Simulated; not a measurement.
The calculation used DFT PBE, scalar-relativistic, plane waves, PAW. All cells share a 420 eV cutoff and Γ-centred k meshes spaced at most about 0.3 Å⁻¹ (about 0.25 or finer for metals, 2π included). No spin polarisation.

Each guess is relaxed in cell and atoms at zero pressure, on a coarse mesh first where it starts far from rest and then on a converged one. The steps can't lower the symmetry of the start, but it can rise. Energies are static (0 K, no zero-point motion).

Two unrelaxed guesses for ZrSe2:

A.

```
CELL_PARAMETERS angstrom
4.63383 0.00000 0.00000
0.00000 4.63383 0.00000
0.00000 0.00000 3.92324
ATOMIC_POSITIONS crystal
Zr 0.00000 0.00000 0.00000
Se 0.50000 0.50000 0.71917
Se 0.50000 0.50000 0.28083
```

B.

```
CELL_PARAMETERS angstrom
1.98343 1.14514 6.47787
-1.98343 1.14514 6.47787
0.00000 -2.29027 6.47787
ATOMIC_POSITIONS crystal
Zr 0.00000 0.00000 0.00000
Se 0.25000 0.25000 0.25000
Se 0.75000 0.75000 0.75000
```

**Question.** Where do they end, and which end is lower?

**Answer.** B ends lower, by 0.34 eV/atom. A: P4/mmm at 28.1 Å³/atom → P4/mmm at 23.4 Å³/atom; B: R-3m at 29.4 Å³/atom → R-3m (cadmium chloride type) at 30.0 Å³/atom. Counting Se atoms around Zr (those within 1.25 times the shortest such distance or 1.15 times the sum of covalent radii), the end of A has Zr 8 and the end of B has Zr 6. End of A. Conventional cell: a = 3.433 Å, c = 5.960 Å. Around Zr lie 8 Se at 2.85 Å and 4 Zr at 3.43 Å; Se is surrounded by 4 Zr at 2.85 Å, 2 Se at 2.98 Å and 4 Se at 3.43 Å. End of B. Conventional cell: a = 3.799 Å, c = 21.614 Å. Zr is surrounded by 6 Se at 2.70 Å; Se has 3 Zr at 2.70 Å.

Cells without such a test can be saddle points. Shaken at random and relaxed again, the end of B came back. Neither end is the lowest form computed: that has the cadmium iodide type, space group P-3m1 (No. 164), is reached from a cell as deposited in COD and lies 1 meV/atom below the better end. No dispersion correction is applied, so the spacing and binding between layers, chains or molecules are poorly described (R-3m), and this can change margins and order among such cells. Some types were kept out of the candidates beforehand, so the set may lack a known form.
